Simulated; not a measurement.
## Al$_{3}$Ni$_{2}$ on a mismatched substrate

All numbers below come from DFT PBE, scalar-relativistic, plane waves, PAW. (420 eV cutoff, 12×12×8 k-mesh, Gaussian smearing of 0.10 eV, no spin polarisation)

Starting point, cell and atoms relaxed:

```yaml
crystal:
  lattice:
    - [4.04274, 0.00000, 0.00000]
    - [-2.02137, 3.50112, 0.00000]
    - [0.00000, 0.00000, 4.90537]
  atoms:
    - { symbol: Al, position: [0.00000, 0.00000, 0.00000] }
    - { symbol: Al, position: [0.33333, 0.66667, 0.64762] }
    - { symbol: Al, position: [0.66667, 0.33333, 0.35238] }
    - { symbol: Ni, position: [0.33333, 0.66667, 0.14658] }
    - { symbol: Ni, position: [0.66667, 0.33333, 0.85342] }
```

The a-b plane is strained alike in both directions, as on a substrate, while c and the atoms relax within the symmetry that the strain leaves. Stress is positive in compression; energies are free energies at the smearing used, per atom. In a metal the modulus and the response of c depend on the k mesh and the smearing, and in simple metals such as Al they can be off by tens of per cent.

```csv
strain (%),c (Å),σ in plane (GPa),ΔE (meV/atom)
-3.0,4.9786,10.11,25.45
-2.0,4.9496,6.61,11.16
-1.0,4.9259,3.22,2.75
+0.0,4.9054,0.02,0.00
+1.0,4.8874,-2.94,2.58
+2.0,4.8710,-5.65,10.14
+3.0,4.8562,-8.13,22.32
```

Get the biaxial modulus twice, from the stresses and from the energies of the innermost pair.

From stress: M = −Δσ/Δε = (3.22 − (-2.94)) / 0.020 = 308 GPa. Two in-plane directions each store σε/2, so the energy density is Mε²: M = (mean ΔE)/(V ε²) = 2.67 meV / (13.886 Å³ × 0.010²) × 0.16022 GPa Å³/meV = 308 GPa. The two agree.

How well does Mε², with M from the stresses, predict the outermost points?

24.0 meV predicted against 25.4 computed at -3.0 %; 24.0 meV predicted against 22.3 computed at +3.0 %. Compression costs more than stretching, the usual sign of bonds that stiffen as they shorten.

How does c respond, and up to what thickness can a film with 1 % or 2 % misfit stay coherent on a thick substrate?

c answers with ε_c = −0.39 ε. In an isotropic solid that ratio is 2ν/(1 − ν), so ν = r/(2 + r) = 0.16. A film of thickness h stores Mε²h per area, 30.8 mJ/m² per nm at 1 %. The Matthews–Blakeslee balance for pure edge misfit dislocations, h = b/(8πf(1 + ν)) × (ln(h/b) + 1), with b taken as the in-plane vector a = 4.04 Å, solved by iteration, gives 4.8 nm at f = 1 % and 1.7 nm at 2 %. This is an isotropic estimate in which the moduli cancel; the real Burgers vector, glide system, anisotropy and slow kinetics can shift it by a factor of a few, mostly upward.

Wall time of the runs with 5 atoms in the input, where recorded: PBE single point, 6.4 s on one thread of Intel Xeon 6975P-C (Granite Rapids); PBE cell relaxation (6 runs), 32 to 41 s each on one thread of Intel Xeon Platinum 8488C (Sapphire Rapids). Launch command: `dft run input.yaml --threads 1 --pin off --max-ram 2560MiB --backend cpu --events-out ev --progress --plain --runs-dir out`. Each time covers all that its run computed. The hosts were shared, so the times are rough. The program was a development build.
